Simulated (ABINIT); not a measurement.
**MgSe in ABINIT: the effect of strain**

MgSe:

```
Se Mg
1.0
     0.00000    2.96893    2.96893
     2.96893    0.00000    2.96893
     2.96893    2.96893    0.00000
Se Mg
1 1
Direct
  0.75000 0.75000 0.75000
  0.00000 0.00000 0.00000
```

The cell comes from a database or a generator and needn't be the stable form of this composition.

The cell isn't the ideal one: biaxial strain of 0 %.

Alike in all runs:

| Property | Result |
| --- | --- |
| Program | ABINIT 10.8.3 (patched build) |
| Task | single point |
| Functional | PBE |
| Potentials or basis | JTH PAW PBE v2.0 |
| Cutoff | 517 eV |
| k mesh | 8 × 8 × 8 |
| Occupations | fermi-dirac, width 0.05 eV |
| Spin | no spin polarisation |
| Fine-grid cutoff | 1034.03 eV |

```tsv
strain	gap on the mesh (eV)	pressure (GPa)
biaxial 0 per cent	2.67	1.2
biaxial minus 4 per cent	2.98	6.1
biaxial minus 2 per cent	2.82	3.5
biaxial minus 1 per cent	2.74	2.3
biaxial 1 per cent	2.56	0.3
biaxial 2 per cent	2.46	-0.6
biaxial 4 per cent	?	?
```

**Question.** What does the run with strain biaxial 4 per cent give?

**Answer.** gap on the mesh 2.27 eV; pressure -2.1 GPa.

A k mesh can miss the band edges.

Time and hardware: 7 timed runs behind this (PBE single point; inputs of 2 atoms) took 16 to 38 s of wall time each (median 29 s), on one thread of Arm Neoverse V2. Launch command: `abinit run.abi > log 2>&1`. The hosts were shared with other jobs.
